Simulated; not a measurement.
# TiS2: response to strain, part 2 of 2

Aim: deform TiS2 (zz strain of +2 %) and compute stress, forces and field gradients with LAPW, PAW and all-electron datasets made for the crystal.

DFT LDA; a database cell (COD). «Crystal datasets» are all-electron PAW datasets made for this crystal. The steps go on from the part before.

## (5) All-electron PAW on datasets made for the crystal

Input file input.yaml:

```yaml
crystal:
  lattice:
    - [3.4120005726, 0.0, 0.0]
    - [-1.7060002863, 2.9548791736, 0.0]
    - [0.0, 0.0, 5.8089]
  atoms:
    - { symbol: Ti, position: [0.0, 0.0, 0.0] }
    - { symbol: S, position: [0.3333333333, 0.6666666667, 0.25] }
    - { symbol: S, position: [0.6666666667, 0.3333333333, 0.75] }
kpoints:
  mp_grid: { grid: [12, 12, 7] }
scf:
  occupations: { method: fermi_dirac, width: 0.05 }
hamiltonian:
  xc: lda
  pseudopotentials: { kind: all_electron, datasets: crystal }
output:
  forces: true
  stress: true
  eigenvalues: true
  efg: { contact_densities: true }
```

Command:

```bash
$ dft run input.yaml --threads 1 --pin off --max-ram 4096MiB --backend cpu --events-out ev --progress --plain --runs-dir out
```

Output:

```text
hamiltonian.pseudopotentials.datasets: crystal makes datasets for this crystal and solves the spheres of its atoms anew in each pass: cutoff 300.0 eV, the density's 1200.0 eV; for an error of 0.50 meV an atom under PBE, 1.5 meV for the cell; an energy difference from a run of another recipe may be off by several times the error for the cell, under r2SCAN by more, where some 0.1 meV an atom stays at smaller errors; S in spheres of 1.154 Å, 6 of its electrons in bands; Ti in spheres of 1.291 Å, 4 of its electrons in bands, 8 on its site; only band paths and densities of states list, in semicore columns, the levels of the semicore shells that are solved separately: 3s of Ti, 3p of Ti
Engine: dft
Pseudopotentials: kind: all_electron
Pseudopotential: Ti, paw, valence charge 12, recommended cutoff 300 eV (normal), Koelling and Harmon's equation, gaussian nucleus
Pseudopotential: S, paw, valence charge 6, recommended cutoff 300 eV (normal), Koelling and Harmon's equation, gaussian nucleus
Functional definition: SPW92
  exchange = slater_x
  correlation = pw_c
Crystal: 3 atoms, lattice volume = 58.566 Å³
Basis set: ecut = 300 eV, 701 PW (Γ)
Bands: 12, of which v1, the nominal top of the filled ones, is band 8 counted from 1 (7 counted from 0)
Symmetry: 12 space group operations
Space group: P-3m1 (ITA 164), of the structure as read, at distance tolerance 3.9e-5 Å
k-points: 112 of 1008
Non-local potential: Ti, projectors of the file, l = 0: 1, l = 1: 1, l = 2: 2
Non-local potential: S, projectors of the file, l = 0: 1, l = 1: 1, l = 2: 2
PAW form: soft (Blöchl's): semilocal exchange-correlation on the pseudo side does not see the compensation charge
PAW one-centre angular grid: Ti, 590 points (default); XC on its mesh's 1931 points in the sphere
PAW one-centre angular grid: S, 110 points (default); XC on its mesh's 1931 points in the sphere
Initial density: superposition of atomic densities (neutral atoms: chi_scale 0, normalization atom)
Initial wavefunctions: pseudopotential atomic-orbital guess
Functional: x = slater, c = lda
iter 1 solved again at ethr=2.15e-2 eV; its pass at ethr=1.00e-1 eV (dr2=3.44e0 eV) is discarded
SCF iter   1: F=—  HF=-44849.408763 eV  |F-HF|=—  |Δ(HF+E_count)|=         —  Δρ=7.14e-2  dr2=3.74e0  ethr=2.15e-2  ⟨swp⟩=2.0  Hψ=7485  notcnv=0
preconditioner: auto → none  [insulator: Δε(μ)=0.666 eV  Ē_g=7.705 eV  σ=0.050 eV  W_gap=1.00  n_scr=10 (ndim 8)  ℏωp=19.4 eV  f_vac=0.000  D(μ)=0.00/eV (n_scr^D=0)  ε∞_Penn≈7.3]
SCF iter   2: F=—  HF=-44850.268449 eV  |F-HF|=—  |Δ(HF+E_count)|=   8.60e-1  Δρ=1.41e-1  dr2=2.28e1  ethr=2.15e-2  ⟨swp⟩=4.0  Hψ=4560  notcnv=0  defer=1  recentre
SCF iter   3: F=—  HF=-44848.973584 eV  |F-HF|=—  |Δ(HF+E_count)|=    1.29e0  Δρ=5.66e-2  dr2=2.76e0  ethr=2.15e-2  ⟨swp⟩=4.0  Hψ=4067  notcnv=0  defer=2
SCF iter   4: F=—  HF=-44848.526693 eV  |F-HF|=—  |Δ(HF+E_count)|=   4.47e-1  Δρ=2.03e-2  dr2=4.07e-1  ethr=1.72e-2  ⟨swp⟩=2.0  Hψ=2689  notcnv=0
SCF iter   5: F=—  HF=-44848.573251 eV  |F-HF|=—  |Δ(HF+E_count)|=   4.66e-2  Δρ=2.29e-2  dr2=5.47e-1  ethr=2.55e-3  ⟨swp⟩=3.5  Hψ=4373  notcnv=0  defer=1
SCF iter   6: F=—  HF=-44848.524921 eV  |F-HF|=—  |Δ(HF+E_count)|=   4.83e-2  Δρ=1.21e-2  dr2=1.49e-1  ethr=2.55e-3  ⟨swp⟩=2.0  Hψ=2688  notcnv=0
iter 7 solved again at ethr=5.78e-5 eV; its pass at ethr=9.33e-4 eV (dr2=9.24e-3 eV) is discarded
SCF iter   7: F=—  HF=-44848.512662 eV  |F-HF|=—  |Δ(HF+E_count)|=   1.23e-2  Δρ=3.20e-3  dr2=9.38e-3  ethr=5.78e-5  ⟨swp⟩=2.4  Hψ=5463  notcnv=0  defer=1
SCF iter   8: F=—  HF=-44848.511726 eV  |F-HF|=—  |Δ(HF+E_count)|=   9.37e-4  Δρ=1.41e-3  dr2=2.02e-3  ethr=5.78e-5  ⟨swp⟩=2.0  Hψ=2653  notcnv=0  defer=1
SCF iter   9: F=—  HF=-44848.511606 eV  |F-HF|=—  |Δ(HF+E_count)|=   1.20e-4  Δρ=1.63e-4  dr2=1.73e-5  ethr=1.26e-5  ⟨swp⟩=3.0  Hψ=3266  notcnv=0  defer=2
SCF iter  10: F=—  HF=-44848.511610 eV  |F-HF|=—  |Δ(HF+E_count)|=   4.06e-6  Δρ=5.17e-5  dr2=3.33e-6  ethr=1.08e-7  ⟨swp⟩=4.2  Hψ=3282  notcnv=0  defer=1
SCF iter  11: F=—  HF=-44848.511610 eV  |F-HF|=—  |Δ(HF+E_count)|=   3.43e-7  Δρ=3.14e-5  dr2=1.04e-6  ethr=2.08e-8  ⟨swp⟩=2.0  Hψ=2284  notcnv=0  defer=1
SCF iter  12: F=—  HF=-44848.511610 eV  |F-HF|=—  |Δ(HF+E_count)|=   8.77e-8  Δρ=9.65e-6  dr2=1.06e-7  ethr=6.48e-9  ⟨swp⟩=2.4  Hψ=2325  notcnv=0  defer=1
SCF iter  13: F=-44848.511610 eV  HF=-44848.511610 eV  |F-HF|=3.76e-9  |Δ(HF+E_count)|=   3.33e-9  Δρ=2.61e-6  dr2=4.86e-9  ethr=6.65e-10  ⟨swp⟩=3.4  Hψ=2737  notcnv=0  defer=1
SCF 1 converged in 13 iterations: F = -44848.511608 eV  dr2 = 4.86e-9
  Residual-converged pass: ⟨swp⟩=4.2  Hψ=3642  notcnv=0  max |occ|·‖R‖ = 6.4e-6 eV (tolerance 6.5e-6 eV)  dr2=6.20e-9  dr2_onsite=2.47e-9  max |Δocc| = 2.9e-9
SCF converged after 13 iterations
Free energy (F): -44848.511608 eV
Harris-Foulkes:  -44848.511608 eV  (|F-HF|=3.76e-9)
Internal energy: -44848.507572 eV  (E = F + TS)
E sigma→0 (E₀):  -44848.509590 eV
Entropy (-TS):   -0.004037 eV (-1.346 meV/atom)
Past the cutoff: the bands carry plane waves up to 1.75 times it, of which those up to 1.5 times it add -0.000123 eV an atom, each by itself; the spheres take 0.000057 eV an atom off the energy for waves past 1.75 times it
By the cutoff:   a pressure is off by up to 0.005 GPa (1.2 times the spheres' own share and the shells' term, over an atom's volume, and 0.004 GPa: a bound that held against runs at twice the plane waves)
Past the cutoffs: a stress includes 0.0009 GPa for waves and charges beyond them, in addition to the slope of what the spheres take
In the spheres:  the bands' charges fall short by 1.7e-7 e at most (sound up to 1e-3), those of shells solved beside the bands by 2.4e-6 e (sound up to 5e-4)
Fermi energy:    7.932624 eV
--- Per-component energies (eV) ---
  The terms above E_closure are by the made datasets' own strengths, without shells solved beside the bands.
--- Forces (eV/Å), atoms counted from 1 ---
  atom   1  Ti     0.00000000     0.00000000     0.00000000
  atom   2  S     -0.00000000    -0.00000000    -0.74905856
  atom   3  S      0.00000000     0.00000000     0.74905856
  max |Σ_I F_I| component: 2.31e-18 eV/Å
--- Stress (GPa, compression-positive) ---
       -7.796236       0.000000      -0.000000
        0.000000      -7.796236      -0.000000
       -0.000000       0.000000      -7.976266
  P = ⅓ Tr σ = -7.8562 GPa (-78.562 kbar)
  It holds what live shells' own plane waves past their cutoff add
--- PAW observables at the nuclei: V_zz in 10²¹ V/m², potentials from the cell's mean, atoms counted from 1 ---
  atom   1  Ti V_zz =    -2.268576   η = 0.0000   by run symmetry: allowed
            electrostatic potential = -2521.505585 V   contact ρ = 56466.770826 e/Å³
  atom   2  S  V_zz =    -1.239168   η = 0.0000   by run symmetry: allowed
            electrostatic potential = -1630.370640 V   contact ρ = 19624.733820 e/Å³
  atom   3  S  V_zz =    -1.239168   η = 0.0000   by run symmetry: allowed
            electrostatic potential = -1630.370640 V   contact ρ = 19624.733820 e/Å³
--- Band table (eV; the first three rows and the last of 112) ---
  k-point 0: bands = ["-5.5999", "-4.0214", "2.7143", "5.3823", "5.3823", "7.8813", "8.1330", "8.1330", "8.4565", "8.4565"]
  k-point 1: bands = ["-5.5524", "-4.1070", "2.9001", "5.3896", "5.3896", "7.3877", "8.1016", "8.1016", "8.4539", "8.4539"]
  k-point 2: bands = ["-5.4234", "-4.3183", "3.4022", "5.4065", "5.4065", "6.5035", "8.0336", "8.0336", "8.4474", "8.4474"]
  k-point 111: bands = ["-3.7364", "-3.7364", "3.7160", "3.7160", "4.1736", "5.0460", "5.7893", "5.7893", "9.1484", "9.3925"]
```

It took 23 s on 1 thread of Arm Neoverse V1, shared host; peak memory 0.73 GiB.

This run gives: pressure -7.86 GPa; no gap; largest force 0.749 eV/Å; Vzz Ti1 -2.27 (η = 0.00), S2 -1.24 (η = 0.00) (10²¹ V/m²).

## (6) Stress and forces compared

Stress (GPa, compression positive):

| method | xx | yy | zz | yz | xz | xy |
| --- | --- | --- | --- | --- | --- | --- |
| LAPW | -7.79 | -7.79 | -7.98 | 0.00 | 0.00 | 0.00 |
| PAW | -7.82 | -7.82 | -8.00 | 0.00 | 0.00 | 0.00 |
| crystal datasets | -7.80 | -7.80 | -7.98 | 0.00 | 0.00 | 0.00 |

Forces (eV/Å):

| atom | LAPW x | LAPW y | LAPW z | PAW x | PAW y | PAW z | crystal datasets x | crystal datasets y | crystal datasets z |
| --- | --- | --- | --- | --- | --- | --- | --- | --- | --- |
| Ti1 | 0.000 | 0.000 | 0.000 | 0.000 | 0.000 | 0.000 | 0.000 | 0.000 | 0.000 |
| S2 | 0.000 | 0.000 | -0.749 | 0.000 | 0.000 | -0.752 | 0.000 | 0.000 | -0.749 |
| S3 | 0.000 | 0.000 | 0.749 | 0.000 | 0.000 | 0.752 | 0.000 | 0.000 | 0.749 |

| method | pressure (GPa) | largest force (eV/Å) | Vzz Ti1 (10²¹ V/m²) | Vzz S2 (10²¹ V/m²) | SCF cycles, all passes |
| --- | --- | --- | --- | --- | --- |
| LAPW | -7.85 | 0.749 | – | – | 9 |
| PAW | -7.88 | 0.752 | -2.28 | -1.24 | 6 |
| crystal datasets | -7.86 | 0.749 | -2.27 | -1.24 | 13 |

## (7) Outcome

What follows sums up all 2 parts.

```
                                 quantity                                              value
                                 pressure  LAPW -7.85, PAW -7.88, crystal datasets -7.86 GPa
largest shear or deviatoric stress (LAPW)                                           0.12 GPa
```

The largest part of the stress beyond the pressure is 0.12 GPa in size, in the zz component; the atoms are carried along and not relaxed. No run of the undeformed cell stands beside it, so the pressure holds what the given cell had before the change. PAW: stress within 0.03 GPa of LAPW, forces within 2 meV/Å. Crystal datasets: stress within 0.01 GPa of LAPW, forces within 1 meV/Å.
